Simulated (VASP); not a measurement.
# CaF2 (Fluorite) (Fm-3m) in VASP: settings compared

The runs below take CaF2 (Fluorite) through single point, with PBEsol, r2SCAN.

Program: VASP 6.6.1. These are calculated values, not measurements. Logs are shortened: lines on timing, memory, paths and dates and some standing lists are left out, and cuts for length are marked.

## (1) The crystal as given

It takes space group Fm-3m (No. 225, cubic). Conventional cell: a = 5.462 Å, b = 5.462 Å, c = 5.462 Å, α = 90.00°, β = 90.00°, γ = 90.00°. Ca (site symmetry m-3m) is surrounded by 8 F at 2.37 Å. Around F (site symmetry -43m) lie 4 Ca at 2.37 Å.

## (2) Single point, PBEsol

INCAR

```
PREC = Accurate ; ENCUT = 520
EDIFF = 1E-7 ; ISMEAR = 0
SIGMA = 0.01 ; LREAL = F
LASPH = T ; NELM = 100
ALGO = Normal ; ISIF = 2
LWAVE = F ; LCHARG = F
GGA = PS ; NBANDS = 19
LUSENCCL = F
```

KPOINTS

```
Automatic mesh
0
Gamma
  6 6 6
```

POSCAR

```
CaF2
1.0
    0.0000000000      2.7310000000      2.7310000000
    2.7310000000      0.0000000000      2.7310000000
    2.7310000000      2.7310000000      0.0000000000
Ca F
1 2
Direct
    0.0000000000      0.0000000000      0.0000000000
    0.2500000000      0.2500000000      0.2500000000
    0.7500000000      0.7500000000      0.7500000000
```

Potentials or basis: VASP PAW PBE potentials, release 64 (Ca_sv, F).

On the command line:

```
$ cat potpaw_PBE.64/Ca_sv/POTCAR potpaw_PBE.64/F/POTCAR > POTCAR
$ mpirun -np 1 vasp_std > vasp.out
```

OUTCAR:

```text
PREC = Accurate
   ENCUT = 520
   EDIFF = 1E-7
   ISMEAR = 0
   LREAL = F
   LASPH = T
   NELM = 100
   ISIF = 2
   GGA = PS

 ion  position               nearest neighbor table
   1  0.000  0.000  0.000-   3 2.37   3 2.37   3 2.37   2 2.37   3 2.37   2 2.37   2 2.37   2 2.37

   2  0.250  0.250  0.250-   1 2.37   1 2.37   1 2.37   1 2.37
   3  0.750  0.750  0.750-   1 2.37   1 2.37   1 2.37   1 2.37

  LATTYP: Found a face centered cubic cell.
 ALAT       =     5.4620000000

  Lattice vectors:

 A1 = (   0.0000000000,   2.7310000000,   2.7310000000)
 A2 = (   2.7310000000,   0.0000000000,   2.7310000000)
 A3 = (   2.7310000000,   2.7310000000,   0.0000000000)

Analysis of symmetry for initial positions (statically):
=====================================================================
 Subroutine PRICEL returns:
 Original cell was already a primitive cell.

 Routine SETGRP: Setting up the symmetry group for a
 face centered cubic supercell.

 Subroutine GETGRP returns: Found 48 space group operations
 (whereof 48 operations were pure point group operations)
 out of a pool of 48 trial point group operations.

The static configuration has the point symmetry O_h .

Analysis of symmetry for dynamics (positions and initial velocities):
=====================================================================
 Subroutine PRICEL returns:
 Original cell was already a primitive cell.

 Routine SETGRP: Setting up the symmetry group for a
 face centered cubic supercell.

 Subroutine GETGRP returns: Found 48 space group operations
 (whereof 48 operations were pure point group operations)
 out of a pool of 48 trial point group operations.

The dynamic configuration has the point symmetry O_h .

 Subroutine INISYM returns: Found 48 space group operations
 (whereof 48 operations are pure point group operations),
 and found     1 'primitive' translations

----------------------------------------------------------------------------------------

                                     Primitive cell

  volume of cell :      40.7376

  direct lattice vectors                    reciprocal lattice vectors
     0.000000000  2.731000000  2.731000000    -0.183083120  0.183083120  0.183083120
     2.731000000  0.000000000  2.731000000     0.183083120 -0.183083120  0.183083120
     2.731000000  2.731000000  0.000000000     0.183083120  0.183083120 -0.183083120

  length of vectors
     3.862217239  3.862217239  3.862217239     0.317109265  0.317109265  0.317109265

  position of ions in fractional coordinates (direct lattice)
     0.000000000  0.000000000  0.000000000
     0.250000000  0.250000000  0.250000000
     0.750000000  0.750000000  0.750000000

  ion indices of the primitive-cell ions
   primitive index   ion index
                 1           1
                 2           2
                 3           3

----------------------------------------------------------------------------------------

 KPOINTS: Automatic mesh

Automatic generation of k-mesh.
 Grid dimensions read from file:
 generate k-points for:    6    6    6

 Generating k-lattice:

  Cartesian coordinates                     Fractional coordinates (reciprocal lattice)
    -0.030513853  0.030513853  0.030513853     0.166666667  0.000000000  0.000000000
     0.030513853 -0.030513853  0.030513853     0.000000000  0.166666667  0.000000000
     0.030513853  0.030513853 -0.030513853     0.000000000  0.000000000  0.166666667

  Length of vectors
     0.052851544  0.052851544  0.052851544

  Shift w.r.t. Gamma in fractional coordinates (k-lattice)
     0.000000000  0.000000000  0.000000000

 Subroutine IBZKPT returns following result:
 ===========================================

 Found     16 irreducible k-points:

 Following reciprocal coordinates:
            Coordinates               Weight
  0.000000  0.000000  0.000000      1.000000
  0.166667  0.000000  0.000000      8.000000
  0.333333  0.000000  0.000000      8.000000
  0.500000  0.000000  0.000000      4.000000
  0.166667  0.166667  0.000000      6.000000
  0.333333  0.166667  0.000000     24.000000
[... 8 lines left out ...]
 -0.333333  0.333333  0.166667     24.000000
 -0.333333  0.500000  0.166667     12.000000
   k-points           NKPTS =     16   k-points in BZ     NKDIM =     16   number of bands    NBANDS=     19
   number of dos      NEDOS =    301   number of ions     NIONS =      3
   total plane-waves  NPLWV =  27000
   dimension x,y,z NGX =    30 NGY =   30 NGZ =   30
   dimension x,y,z NGXF=    60 NGYF=   60 NGZF=   60
   ions per type =               1   2
   NGX,Y,Z   is equivalent  to a cutoff of  12.91, 12.91, 12.91 a.u.
   NGXF,Y,Z  is equivalent  to a cutoff of  25.83, 25.83, 25.83 a.u.
 SYSTEM =  unknown system
   PREC   = accura    normal or accurate (medium, high low for compatibility)
   ISTART =      0    job   : 0-new  1-cont  2-samecut
   ICHARG =      2    charge: 1-file 2-atom 10-const
   ISPIN  =      1    spin polarized calculation?
   LNONCOLLINEAR =      F non collinear calculations
   LSORBIT =      F    spin-orbit coupling
   LASPH  =      T    aspherical Exc in radial PAW
   ENCUT  =  520.0 eV  38.22 Ry    6.18 a.u.   7.18  7.18  7.18*2*pi/ulx,y,z
   NELM   =    100;   NELMIN=  2; NELMDL= -5     # of ELM steps
   EDIFF  = 0.1E-06   stopping-criterion for ELM
   LREAL  =      F    real-space projection
   EDIFFG = 0.1E-05   stopping-criterion for IOM
   NSW    =      0    number of steps for IOM
   IBRION =     -1    ionic relax: 0-MD 1-quasi-New 2-CG
   NFREE  =      0    steps in history (QN), initial steepest desc. (CG)
   ISIF   =      2    stress and relaxation
   ISYM   =      2    0-nonsym 1-usesym 2-fastsym
   POTIM  = 0.5000    time-step for ionic-motion
   TEBEG  =    0.0;   TEEND  =   0.0 temperature during run
   PSTRESS=    0.0 pullay stress
   NELECT =      24.0000    total number of electrons
   NUPDOWN=      -1.0000    fix difference up-down
   EMIN   =  10.00;   EMAX   =-10.00  energy-range for DOS
   EFERMI =   0.00;   METHOD = LEGACY
   ISMEAR =     0;   SIGMA  =   0.01  broadening in eV -4-tet -1-fermi 0-gaus
   EFERMI_NEDOS =   21; number of points for ismear=-14 and -15
   IALGO  =     38    algorithm
   IMIX   =      4    mixing-type and parameters
     AMIX     =   0.40;   BMIX     =  1.00
     AMIX_MAG =   1.60;   BMIX_MAG =  1.00
  volume/ion in A,a.u.               =      13.58        91.64
  Fermi-wavevector in a.u.,A,eV,Ry     =   1.372398  2.593457 25.626266  1.883477
  Thomas-Fermi vector in A             =   2.498009
   LORBIT       =      0    0 simple, 1 ext, 2 COOP (PROOUT), +10 PAW based schemes
   GGA     = PS    functional components
   LHFCALC =     F    Hartree Fock is set to
   AEXX    =    0.0000 exact exchange contribution
   IVDW    =     0    specifies the selected vdW correction
   LEPSILON=     F    determine dielectric tensor
   LRPA    =     F    only Hartree local field effects (RPA)
 non-spin polarized calculation
 Gauss-broadening in eV      SIGMA  =   0.01
  energy-cutoff  :      520.00
  volume of cell :       40.74
 maximum number of plane-waves:      1113
 NGX is ok and might be reduce to    30
   NGX = 15   NGY = 15   NGZ = 15

 number of electron      23.9999987 magnetization

 Free energy of the ion-electron system (eV)
  ---------------------------------------------------
  ext. energy  EPLUGINS =         0.00000000
  ---------------------------------------------------
  free energy    TOTEN  =       -17.89798159 eV

  energy without entropy =      -17.89798159  energy(sigma->0) =      -17.89798159

 E-fermi :  -0.9284     XC(G=0):  -9.8976

 val. band max:       -1.0821353536   @ k =   0.5000   0.5000   0.0000
 cond. band min:       6.0101117946   @ k =   0.0000   0.0000   0.0000
 fundamental gap:      7.0922471482
 Fermi energy:        -0.9283588323

 k-point     1 :       0.0000    0.0000    0.0000
  band No.  band energies     occupation
      1     -36.8953      2.00000
      2     -20.9035      2.00000
      3     -20.1149      2.00000
      4     -17.9194      2.00000
      5     -17.9194      2.00000
      6     -17.9194      2.00000
[... 11 lines left out ...]
     18      10.1412      0.00000
     19      15.6687      0.00000

 k-point     2 :       0.1667    0.0000    0.0000
  band No.  band energies     occupation
      1     -36.8865      2.00000
      2     -20.9695      2.00000
      3     -20.1891      2.00000
      4     -17.9304      2.00000
      5     -17.9304      2.00000
      6     -17.7983      2.00000
[... 11 lines left out ...]
     18      10.0716      0.00000
     19      14.5292      0.00000

 k-point     3 :       0.3333    0.0000    0.0000
  band No.  band energies     occupation
      1     -36.8690      2.00000
      2     -21.0377      2.00000
      3     -20.4045      2.00000
      4     -17.9521      2.00000
      5     -17.9521      2.00000
      6     -17.5432      2.00000
[... 11 lines left out ...]
     18       9.9327      0.00000
     19      12.9718      0.00000

 k-point     4 :       0.5000    0.0000    0.0000
  band No.  band energies     occupation
      1     -36.8603      2.00000
      2     -21.0332      2.00000
      3     -20.5506      2.00000
      4     -17.9629      2.00000
      5     -17.9629      2.00000
      6     -17.4124      2.00000
[... 231 lines left out ...]
     18      10.8019      0.00000
     19      14.0419      0.00000

 k-point    15 :      -0.3333    0.3333    0.1667
  band No.  band energies     occupation
      1     -36.8516      2.00000
      2     -20.9267      2.00000
      3     -20.8117      2.00000
      4     -18.0076      2.00000
      5     -17.6648      2.00000
      6     -17.5391      2.00000
[... 11 lines left out ...]
     18      12.0624      0.00000
     19      13.3381      0.00000

 k-point    16 :      -0.3333    0.5000    0.1667
  band No.  band energies     occupation
      1     -36.8487      2.00000
      2     -21.0755      2.00000
      3     -20.6766      2.00000
      4     -18.0301      2.00000
      5     -17.7817      2.00000
      6     -17.3950      2.00000
[... 11 lines left out ...]
     18      13.3375      0.00000
     19      13.3534      0.00000

------------------------ aborting loop because EDIFF is reached ----------------------------------------

  FORCE on cell =-STRESS in cart. coord.  units (eV):
  Direction    XX          YY          ZZ          XY          YZ          ZX
  --------------------------------------------------------------------------------------
  -------------------------------------------------------------------------------------
  Total       -0.4161232     -0.4161232     -0.4161232     -0.0000000      0.0000000      0.0000000
  in kB      -16.3658072    -16.3658072    -16.3658072     -0.0000000      0.0000000      0.0000000
  external PRESSURE =     -16.3658072 kB  Pullay stress =       0.0000000 kB

 VOLUME and BASIS-vectors are now :
 -----------------------------------------------------------------------------
  energy-cutoff  :      520.00
  volume of cell :       40.74
      direct lattice vectors                 reciprocal lattice vectors
     0.000000000  2.731000000  2.731000000    -0.183083120  0.183083120  0.183083120
     2.731000000  0.000000000  2.731000000     0.183083120 -0.183083120  0.183083120
     2.731000000  2.731000000  0.000000000     0.183083120  0.183083120 -0.183083120

 POSITION                                       TOTAL-FORCE (eV/Angst)
 -----------------------------------------------------------------------------------
      0.00000      0.00000      0.00000         0.000000      0.000000      0.000000
      1.36550      1.36550      1.36550         0.000000      0.000000      0.000000
      4.09650      4.09650      4.09650        -0.000000     -0.000000     -0.000000
 -----------------------------------------------------------------------------------
    total drift:                                0.000000     -0.000000      0.000000

  FREE ENERGIE OF THE ION-ELECTRON SYSTEM (eV)
  ---------------------------------------------------
  free  energy   TOTEN  =       -17.8979815924 eV

  energy  without entropy=      -17.8979815924  energy(sigma->0) =      -17.89798159
```

Wall time 34 s (1 × NVIDIA H100 80GB with 1 thread of AMD EPYC 7R13 (Zen 3), shared host); peak memory 1.2 GiB.

What came out:

```
Free energy            : -17.8980 eV
Pressure               : -1.6 GPa
Band gap on the k mesh : 7.09 eV, indirect (least direct gap 7.35 eV)
```

Caveat: the PAW data sets were made with another functional, which shifts forces and pressure a little. A k mesh can miss the band edges.

## (3) Single point, r2SCAN

POSCAR is that of step 2.

INCAR.step1

```
SYSTEM = CaF2
ALGO = Normal ; EDIFF = 1E-4
ENCUT = 520 ; GGA = PE
ISMEAR = 0 ; LASPH = .TRUE.
LCHARG = .FALSE. ; LREAL = .FALSE.
LUSENCCL = .FALSE. ; LWAVE = .TRUE.
NBANDS = 19 ; NELM = 100
PREC = Accurate ; SIGMA = 0.01
```

INCAR.step2

```
SYSTEM = CaF2
ALGO = Normal ; EDIFF = 1E-6
ENCUT = 520 ; ISIF = 2
ISMEAR = 0 ; ISTART = 1
LASPH = .TRUE. ; LCHARG = .FALSE.
LMIXTAU = .TRUE. ; LREAL = .FALSE.
LUSENCCL = .FALSE. ; LWAVE = .FALSE.
METAGGA = R2SCAN ; NBANDS = 19
NELM = 100 ; PREC = Accurate
SIGMA = 0.01
```

KPOINTS

```
k-points
0
G
  6 6 6
  0 0 0
```

Potentials or basis: VASP PAW PBE potentials, release 64 (Ca_sv, F).

On the command line:

```
$ cat potpaw_PBE.64/Ca_sv/POTCAR potpaw_PBE.64/F/POTCAR > POTCAR
$ cp INCAR.step1 INCAR
$ mpirun -np 1 vasp_std > vasp.out
$ cp INCAR.step2 INCAR
$ mpirun -np 1 vasp_std > vasp.out
```

OUTCAR:

```text
SYSTEM = CaF2
   EDIFF = 1E-6
   ENCUT = 520
   ISIF = 2
   ISMEAR = 0
   ISTART = 1
   LASPH = .TRUE.
   LREAL = .FALSE.
   METAGGA = R2SCAN
   NELM = 100
   PREC = Accurate

 ion  position               nearest neighbor table
   1  0.000  0.000  0.000-   3 2.37   3 2.37   3 2.37   2 2.37   3 2.37   2 2.37   2 2.37   2 2.37

   2  0.250  0.250  0.250-   1 2.37   1 2.37   1 2.37   1 2.37
   3  0.750  0.750  0.750-   1 2.37   1 2.37   1 2.37   1 2.37

  LATTYP: Found a face centered cubic cell.
 ALAT       =     5.4620000000
[... 536 lines left out ...]

  FORCE on cell =-STRESS in cart. coord.  units (eV):
  Direction    XX          YY          ZZ          XY          YZ          ZX
  --------------------------------------------------------------------------------------
  -------------------------------------------------------------------------------------
  Total       -0.1269645     -0.1269645     -0.1269645     -0.0000000     -0.0000000      0.0000000
  in kB       -4.9934169     -4.9934169     -4.9934169     -0.0000000     -0.0000000      0.0000000
  external PRESSURE =      -4.9934169 kB  Pullay stress =       0.0000000 kB

 VOLUME and BASIS-vectors are now :
 -----------------------------------------------------------------------------
  energy-cutoff  :      520.00
  volume of cell :       40.74
      direct lattice vectors                 reciprocal lattice vectors
     0.000000000  2.731000000  2.731000000    -0.183083120  0.183083120  0.183083120
     2.731000000  0.000000000  2.731000000     0.183083120 -0.183083120  0.183083120
     2.731000000  2.731000000  0.000000000     0.183083120  0.183083120 -0.183083120

 POSITION                                       TOTAL-FORCE (eV/Angst)
 -----------------------------------------------------------------------------------
      0.00000      0.00000      0.00000         0.000000      0.000000      0.000000
      1.36550      1.36550      1.36550         0.000000      0.000000      0.000000
      4.09650      4.09650      4.09650        -0.000000     -0.000000     -0.000000
 -----------------------------------------------------------------------------------
    total drift:                                0.000000     -0.000000      0.000000

  FREE ENERGIE OF THE ION-ELECTRON SYSTEM (eV)
  ---------------------------------------------------
  free  energy   TOTEN  =       -25.9494364523 eV

  energy  without entropy=      -25.9494364523  energy(sigma->0) =      -25.94943645
```

OSZICAR.step1:

```text
N       E                     dE             d eps       ncg     rms          rms(c)
DAV:   1     0.217608641186E+03    0.21761E+03   -0.13472E+04   608   0.128E+03
DAV:   2    -0.765977834998E+01   -0.22527E+03   -0.21856E+03   767   0.351E+02
DAV:   3    -0.182822539102E+02   -0.10622E+02   -0.10587E+02   687   0.805E+01
DAV:   4    -0.186303311697E+02   -0.34808E+00   -0.34766E+00   993   0.117E+01
DAV:   5    -0.186328850631E+02   -0.25539E-02   -0.25538E-02   665   0.104E+00    0.801E+00
DAV:   6    -0.173066210357E+02    0.13263E+01   -0.55180E+00   653   0.161E+01    0.300E+00
DAV:   7    -0.173061847606E+02    0.43628E-03   -0.11903E-01   717   0.338E+00    0.172E+00
DAV:   8    -0.173256904850E+02   -0.19506E-01   -0.39549E-02   660   0.214E+00    0.221E-01
DAV:   9    -0.173279889309E+02   -0.22984E-02   -0.74357E-03   725   0.644E-01    0.130E-01
DAV:  10    -0.173288207225E+02   -0.83179E-03   -0.17857E-03   638   0.329E-01    0.214E-02
DAV:  11    -0.173288379853E+02   -0.17263E-04   -0.12108E-04   603   0.896E-02
   1 F= -.17328838E+02 E0= -.17328838E+02  d E =-.357181E-25
```

Wall time 57 s (1 × NVIDIA H100 80GB with 1 thread of AMD EPYC 7R13 (Zen 3), shared host); peak memory 1.2 GiB.

Results:

```yaml
Free_energy: -25.9494 eV
Pressure: -0.5 GPa
Band_gap_on_the_k_mesh: 7.95 eV, indirect (least direct gap 8.20 eV)
```

Caveat: the PAW data sets were made with another functional, which shifts forces and pressure a little.
